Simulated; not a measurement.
Cr$_{2}$C (P-3m1), symmetry broken, then relaxed

The calculation used DFT PBE, scalar-relativistic, plane waves, PAW. Settings: plane waves to 420 eV, k-mesh 12×12×8 (Γ-centred), Gaussian smearing 0.15 eV. No spin polarisation. A magnetic state may lie lower. Energies are free energies at this smearing, counted from the undisturbed cell; pressure is positive in compression.

The undisturbed cell (relaxed at this level; it needn't be the usual structure):

```
Cr C
1.0
     2.82747    0.00000    0.00000
    -1.41374    2.44866    0.00000
     0.00000    0.00000    4.25838
Cr C
2 1
Direct
  0.66667 0.33333 0.24813
  0.33333 0.66667 0.75187
  0.00000 0.00000 0.50000
```

The atoms are displaced (Å, in the unstrained cell):

| atom | ux | uy | uz |
| --- | --- | --- | --- |
| Cr1 | 0.002 | 0.019 | 0.011 |
| Cr2 | 0.002 | -0.020 | -0.002 |
| C3 | -0.004 | 0.001 | -0.009 |

The cell is strained by (0.0317, 0.0060, -0.0612, 0.0184, -0.0312, 0.0248) (xx, yy, zz, yz, xz, xy; engineering shear). Cell and atoms are then relaxed.

Does the relaxation return to the undisturbed structure?

Yes (up to a choice of domain or origin): same space group and volume, and an energy 0.0 meV/atom from it. The disturbance itself cost 69.1 meV/atom. The final space group reads P-3m1 (tolerance 0.05 Å) and the volume changes by 0.03 %.

Final structure:

```xyz
3
Lattice="2.8281 0.0000 -0.0001 -1.4140 2.4492 0.0001 -0.0002 0.0001 4.2578" Properties=species:S:1:pos:R:3 pbc="T T T"
Cr    1.4139    0.8165    1.0568
Cr    0.0000    1.6328    3.2011
C    -0.0001    0.0000    2.1289
```

The relaxation, step by step (energy from the first step; small jumps at an unchanged geometry come where the plane waves are selected anew for the new cell):

```tsv
step	ΔE (meV/atom)	largest force component (eV/Å)	pressure (GPa)
1	0.0	0.515	10.07
2	-55.7	0.522	2.85
3	-66.8	0.171	0.39
4	-67.5	0.009	-0.44
5	-67.5	0.002	-0.06
6	-69.1	0.002	0.22
7	-69.1	0.001	0.01
8	-69.1	0.001	0.01
```

Cost: 3 runs of about 7.2 core-minutes in all, on Arm Neoverse V1 (shared hosts).